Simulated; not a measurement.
## Sr on an Al site in AlN

Computed with a plane-wave PAW code (scalar-relativistic, PAW set soft_2): PBEsol, collinear spin where a state has unpaired electrons to hold, 420 eV cutoff, k-mesh 2×2×2 shifted by half a step.

The relaxed host crystal (Kohn–Sham gap 4.09 eV over the whole zone):

```
Al N
1.0
     3.11378    0.00000    0.00000
    -1.55689    2.69661    0.00000
     0.00000    0.00000    4.98365
Al N
2 2
Cartesian
  1.5569 0.8989 2.4869
  0.0000 1.7977 4.9788
  1.5569 0.8989 4.3905
  0.0000 1.7977 1.8987
```

Supercell of 36 atoms, rows of the matrix [[2,1,-1],[-1,-2,-1],[-1,1,-1]] times the cell vectors; Sr on an Al site at (0.667, 0.333, 0.499) in fractions of the cell above. Atoms are relaxed at the host's cell; charged cells sit in a uniform background.

The defect was relaxed in the charges 0, -1. Distances from the Sr atom (Å), by shell of the perfect crystal:

| shell | perfect crystal | state A | state B |
| --- | --- | --- | --- |
| 4 N | 1.89 | 2.28 (2.26 to 2.33) | 2.28 (2.26 to 2.32) |
| 6 Al | 3.07 | 3.17 (3.11 to 3.22) | 3.16 (3.13 to 3.19) |
| 1 N | 3.08 | 3.18 | 2.98 |
| 6 Al | 3.11 | 3.13 | 3.16 |

| state | moment of the cell (μB) | moment on Sr (μB) | gap of the cell on the mesh (eV) | carriers |
| --- | --- | --- | --- | --- |
| A | 0.00 | 0.00 | 4.33 | none in the bands |
| B | 1.00 | 0.04 | 0.00 | level in the gap, partly filled |

On this mesh the host's own supercell has a gap of 5.15 eV.

Task: Which state has which charge?

Result: A has charge -1; B has charge 0.

At charge 0 a level in the gap is left partly filled; a distortion or another spin state could split it and lower the energy.

Formation energy of the neutral defect: 5.84 eV, taking atoms from and to the elements' standard states (no corrections for gases), so it belongs to those chemical potentials alone.

Relaxed cell at charge 0:

```
AlN Sr_Al charge 0
1.0
     4.6707    2.6966   -4.9836
     0.0000   -5.3932   -4.9836
    -4.6707    2.6966   -4.9836
Sr Al N
1 17 18
Direct
  0.0590 0.3923 0.0590
  0.0547 0.0508 0.3936
  0.3936 0.3880 0.7174
  0.7174 0.3880 0.3936
  0.3936 0.0508 0.0547
  0.0547 0.7269 0.7174
  0.3881 0.7214 0.3881
  0.7273 0.0606 0.7273
  0.7174 0.7269 0.0547
  0.7712 0.1045 0.1084
  0.7780 0.7800 0.4467
  0.1084 0.1045 0.7712
  0.4467 0.1113 0.4467
  0.1113 0.7909 0.1113
  0.7712 0.4417 0.7712
  0.1113 0.4447 0.4575
  0.4467 0.7800 0.7780
  0.4575 0.4447 0.1113
  0.9035 0.2368 0.9035
  0.9266 0.9327 0.2638
  0.2638 0.2599 0.5994
  0.5994 0.2599 0.2638
  0.2638 0.9327 0.9266
  0.9266 0.5971 0.5994
  0.2581 0.5914 0.2581
  0.5966 0.9299 0.5966
  0.5994 0.5971 0.9266
  0.9716 0.3049 0.3708
  0.9849 0.9788 0.6455
  0.3708 0.3049 0.9716
  0.6455 0.3182 0.6455
  0.3168 0.9841 0.3168
  0.9716 0.7041 0.9716
  0.3168 0.6502 0.6508
  0.6455 0.9788 0.9849
  0.6508 0.6502 0.3168
```

Caveats: semilocal functionals make gaps too small, which shifts levels too; small supercell, so energies and levels can be off by tenths of an eV; the atoms kept the symmetry of the start, so a distorted state could lie lower.

Time and hardware: 6 of the runs behind this needed 1.7 to 68 s of wall time each (median 7.3 s), on 8 threads of Arm Neoverse N1. For example: PBEsol single point (36 atoms), 3.6 s; PBEsol cell relaxation (4 atoms), 4.2 s; PBEsol phonon run, 10 s; PBEsol relaxation (2 runs, 36 atoms), 25 to 68 s each. Launch command: `dft run input.yaml --threads 8 --pin off --max-ram 16384MiB --backend cpu --events-out ev --progress --plain --runs-dir out`. This isn't a like-for-like benchmark. The machines were shared, so the times are rough. The program was a development build.
